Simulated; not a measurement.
## Polymorphs of BiSe2

These are results of DFT PBE, scalar-relativistic, plane waves, PAW, not measurements. All cells share a 420 eV cutoff and Γ-centred k meshes spaced at most about 0.3 Å⁻¹ (about 0.25 or finer for metals, 2π included). No spin polarisation.

The zero of energy is the elements' standard structures at the same level; no fitted shifts are applied.

Temperature and zero-point effects are left out. The comparison covers the computed candidates alone. The k mesh leaves some 4 meV/atom of noise in the energy of each metallic cell. Weakly bound directions are ill-defined at this level, which has no dispersion term (C2/m, I4/mmm at 25.5 Å³/atom), and this can change margins and order among such cells. Spin–orbit coupling, which can matter for Bi, is left out. Kohn–Sham gaps at this level usually fall short of measured ones. The missing spin–orbit coupling can work the other way here. In I4/mmm at 29.1 Å³/atom, P4/mmm, I4/mmm at 25.5 Å³/atom, I4/mmm at 27.9 Å³/atom, P6/mmm an odd number of electrons in the primitive cell allows no gap without spin; a larger cell or a magnetic state could open one. The reference form of Se is held partly by dispersion forces, which this level lacks.

Invented guesses and database cells were relaxed alike, and ends that match in structure were merged. ΔE counts from the first row. Coordination counts Se atoms around Bi (those within 1.25 times the shortest such distance or 1.15 times the sum of covalent radii; a plus sign parts nearer from farther groups; the shortest distance is added where it is long for a bond; a slash parts the counts of unlike sites). The ends were matched against large subsets of the Crystallography Open Database and the Materials Project, so a missing match doesn't prove that a structure is unreported.

| # | reached from | type and space group | atoms | Å³/atom | coordination | ΔE (meV/atom) | gap on mesh (eV) | in databases |
| --- | --- | --- | --- | --- | --- | --- | --- | --- |
| 1 | a Materials Project cell | C2/m (No. 12) | 12 | 29.9 | Bi 1+4/5 | 0 | 0.75 | Materials Project |
| 2 | tetragonal zirconia type (P4_2/nmc), changed on relaxing | I4/mmm (No. 139) | 3 | 29.1 | Bi 8 | 246 | 0.00 | no match |
| 3 | anatase type (I4_1/amd) | anatase, I4_1/amd (No. 141) | 6 | 37.6 | Bi 6 | 337 | 0.00 | no match |
| 4 | random cell | P4/mmm (No. 123) | 3 | 28.8 | Bi 8 | 346 | 0.00 | no match |
| 5 | MoSi2 (C11b) type (I4/mmm) | I4/mmm (No. 139) | 3 | 25.5 | Bi 8+2 | 349 | 0.00 | no match |
| 6 | CaC2 type (I4/mmm) | CaC2, I4/mmm (No. 139) | 3 | 27.9 | Bi 8+2 from 3.2 Å | 414 | 0.00 | no match |
| 7 | random cell | P6/mmm (No. 191) | 3 | 25.0 | Bi 12 from 3.4 Å | 540 | 0.00 | no match |
| 8 | random cell | Fd-3m (No. 227) | 6 | 24.3 | Bi 12 from 3.5 Å | 771 | 0.00 | no match |

The lowest: Space group C2/m (No. 12), monoclinic, a = 16.861 Å, b = 4.233 Å, c = 12.646 Å, β = 127.3°. Bi on its first site has 1 Se at 2.74 Å and 4 Se at 2.97–3.02 Å; Bi on its second site is surrounded by 1 Se at 2.73 Å and 4 Se at 2.98–2.99 Å; Se on its first site is surrounded by 1 Se at 2.40 Å and 2 Bi at 3.02 Å; Se on its second site is surrounded by 1 Se at 2.39 Å and 2 Bi at 2.98 Å; Se on its third site has 1 Bi at 2.74 Å and 2 Bi at 2.97 Å; 1 more site not described. Its energy over the elements is −0.293 eV/atom. A negative formation energy is needed for stability but isn't enough: competing phases decide. Materials Project cells can be hypothetical, and an observed structure of this formula, if there is one, may be missing.

```yaml
crystal:
  lattice:
    - [8.43027, -2.11663, 0.00000]
    - [8.43027, 2.11663, 0.00000]
    - [-7.66429, 0.00000, 10.05881]
  atoms:
    - { symbol: Bi, position: [0.69634, 0.69634, 0.58669] }
    - { symbol: Bi, position: [0.30366, 0.30366, 0.41330] }
    - { symbol: Bi, position: [0.38453, 0.38453, 0.08954] }
    - { symbol: Bi, position: [0.61547, 0.61547, 0.91046] }
    - { symbol: Se, position: [0.03674, 0.03674, 0.44329] }
    - { symbol: Se, position: [0.96326, 0.96326, 0.55671] }
    - { symbol: Se, position: [0.91270, 0.91270, 0.94905] }
    - { symbol: Se, position: [0.08730, 0.08730, 0.05095] }
    - { symbol: Se, position: [0.65527, 0.65527, 0.34160] }
    - { symbol: Se, position: [0.34473, 0.34473, 0.65840] }
    - { symbol: Se, position: [0.20394, 0.20394, 0.84358] }
    - { symbol: Se, position: [0.79606, 0.79606, 0.15642] }
```

The second: Space group I4/mmm (No. 139), tetragonal, a = 4.754 Å, c = 7.738 Å. Bi is surrounded by 8 Se at 3.06 Å; Se has 4 Bi at 3.06 Å, 4 Se at 3.36 Å and 2 Se at 3.87 Å. Counting Se atoms around Bi, the first has Bi 1+4/5 and the second has Bi 8. The first holds Se–Se pairs (shortest 2.39 Å); in the second the shortest Se–Se distance is 3.36 Å. Shaken at random and relaxed again, row 1 came back. Cells without such a test can be saddle points.

```cif
data_structure
_symmetry_space_group_name_H-M 'I4/mmm'
_symmetry_Int_Tables_number 139
_cell_length_a 4.7536
_cell_length_b 4.7536
_cell_length_c 7.7384
_cell_angle_alpha 90.000
_cell_angle_beta 90.000
_cell_angle_gamma 90.000
_cell_volume 174.86
loop_
_atom_site_label
_atom_site_type_symbol
_atom_site_symmetry_multiplicity
_atom_site_Wyckoff_symbol
_atom_site_fract_x
_atom_site_fract_y
_atom_site_fract_z
_atom_site_occupancy
Bi1 Bi 2 a 0.00000 0.00000 0.00000 1
Se1 Se 4 d 0.00000 0.50000 0.25000 1
```

Some structure types and database cells were kept out of the candidates from the start, so a known form may be missing.

The C2/m structure lies well below every other candidate and is the only one with a gap. Its short Se–Se contacts are single bonds, and the site pattern suggests that half the selenium is paired. The formula then balances as Bi³⁺ with equal numbers of Se²⁻ ions and Se atoms in Se₂²⁻ units, so no formal Bi⁴⁺ is needed. The one short and four longer Bi–Se bonds also suit a stereochemically active lone pair, of mixed Bi 6s–6p and Se 4p character.

In the second structure selenium is unpaired, which leaves one electron too few per formula unit to fill the Se 4p shell beside Bi³⁺. The shaking test is reported only for the C2/m structure, which came back to itself; the second structure has no such test reported and could be a saddle point. Coordination number alone doesn't order the energies, since six-coordinate anatase lies above this eight-coordinate cell. Whether the C2/m phase would survive against decomposition into Bi₂Se₃ and selenium remains untested.
